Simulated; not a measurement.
A plane-wave DFT run (scalar-relativistic PAW potentials unless the input names others): input and command.

```yaml
crystal:
  lattice:
    - [3.7632878014, 0.0, 0.0]
    - [0.0, 3.7632878014, 0.0]
    - [0.0, 0.0, 5.4997241132]
  atoms:
    - { symbol: "Y", position: [0.5, 0.0, 0.7095573137] }
    - { symbol: "Y", position: [0.0, 0.5, 0.2904426863] }
    - { symbol: O, position: [0.0, 0.0, 0.5] }
    - { symbol: O, position: [0.5, 0.5, 0.5] }
    - { symbol: F, position: [0.5, 0.5, 0.0] }
    - { symbol: F, position: [0.0, 0.0, 0.0] }
basis:
  ecutwfc: 420
kpoints:
  mp_grid: { grid: [6, 6, 4] }
hamiltonian:
  xc: pbe
  pseudopotentials: { kind: nc }
scf:
  occupations: { method: gaussian, width: 0.05 }
  max_iter: 60
output:
  forces: true
  eigenvalues: true
  stress: true
magnetization:
  spin_polarized: true
  spin_orbit: true
```

```bash
dft run input.yaml --threads 1 --pin off --max-ram 2560MiB --backend cpu --events-out ev --progress --plain --runs-dir out
```

What will the program do with this input?

The program refuses it, because of spin-orbit coupling on scalar files and without noncollinear: true (magnetization: not typed → {"spin_polarized": true, "spin_orbit": true}; hamiltonian.pseudopotentials: not typed → {"kind": "nc"}). Without those keys it is accepted.

Abridged log:
```
Error: 2 input errors — fix all and re-run
  1. inconsistent input (magnetization.spin_orbit, magnetization.noncollinear): true requires noncollinear: true — spin–orbit coupling acts on 2-spinor wavefunctions; set both flags
  2. inconsistent input (magnetization.spin_orbit, hamiltonian.pseudopotentials.kind): true requires a fully-relativistic hamiltonian.pseudopotentials.kind (nc_fr or paw_fr), or kind: all_electron without datasets and paw, which then solves Dirac's equation on LAPW. paw_fr resolves this project's PAW files (source: dft) by j as it reads them
```